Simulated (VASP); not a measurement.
Zn: relaxation of the atoms with PBE

The system is Zn, a slab with vacuum.

```
CELL_PARAMETERS angstrom
2.66480 0.00000 0.00000
-1.33240 2.30778 0.00000
0.00000 0.00000 29.84010
ATOMIC_POSITIONS crystal
Zn 0.66667 0.33333 0.25134
Zn 0.33333 0.66667 0.33423
Zn 0.66667 0.33333 0.41711
Zn 0.33333 0.66667 0.50000
Zn 0.66667 0.33333 0.58289
Zn 0.33333 0.66667 0.66577
Zn 0.66667 0.33333 0.74866
```

The slab is cut from a database's or a generator's crystal, which needn't be the stable form of the element.

```yaml
Program: VASP 6.6.1
Task: relaxation of the atoms
Functional: PBE
Potentials_or_basis: VASP PAW PBE potentials, release 64 (Zn_GW)
Cutoff: 600 eV
k_mesh: 8 × 8 × 1
Occupations: fermi-dirac, width 0.05 eV
Spin: no spin polarisation
Dipole_correction: yes
Atoms_held_fixed_from_0: "[0, 1, 2]"
Further_INCAR_settings: ALGO = Normal; EDIFF = 1e-06; IBRION = 2; EDIFFG = -0.02; NSW = 40
```

* Energy gained by relaxing: 1.5 meV/atom
* Ionic steps: 8
* Band gap on the k mesh: none (metal or under the smearing width)

The path:
```csv
step,energy change (eV),largest force (eV/Å),pressure (GPa)
1,0.0000,0.2027,-0.82
2,-0.0025,0.2042,-0.80
3,-0.0074,0.2071,-0.85
4,-0.0057,0.2144,-0.83
5,-0.0086,0.2101,-0.86
6,-0.0091,0.2091,-0.76
7,-0.0096,0.2083,-0.83
8,-0.0102,0.2065,-0.92
```

Final structure:
```xyz
7
Lattice="2.6648 0.0000 0.0000 -1.3324 2.3078 0.0000 0.0000 0.0000 29.8401" Properties=species:S:1:pos:R:3 pbc="T T T"
Zn    1.3324    0.7693    7.5000
Zn    0.0000    1.5385    9.9733
Zn    1.3324    0.7693   12.4467
Zn    0.0000    1.5385   14.9369
Zn    1.3324    0.7693   17.3908
Zn    0.0000    1.5385   19.7884
Zn    1.3324    0.7693   22.3783
```

Levels at points of the mesh, in eV from the Fermi level:
```tsv
k point	band 39	band 40	band 41	band 42	band 43	band 44	band 45	band 46
(0.00, 0.00, 0.00)	-6.83	-6.58	-5.44	-3.94	-2.70	-0.73	1.10	2.76
(0.50, 0.00, 0.00)	-1.82	-1.73	-1.35	-1.27	0.45	0.70	0.92	1.55
```

Wall time 9.2 min on 1 thread of Intel(R) Xeon(R) 6975P-C (Granite Rapids) (shared host), peak memory 0.41 GiB.
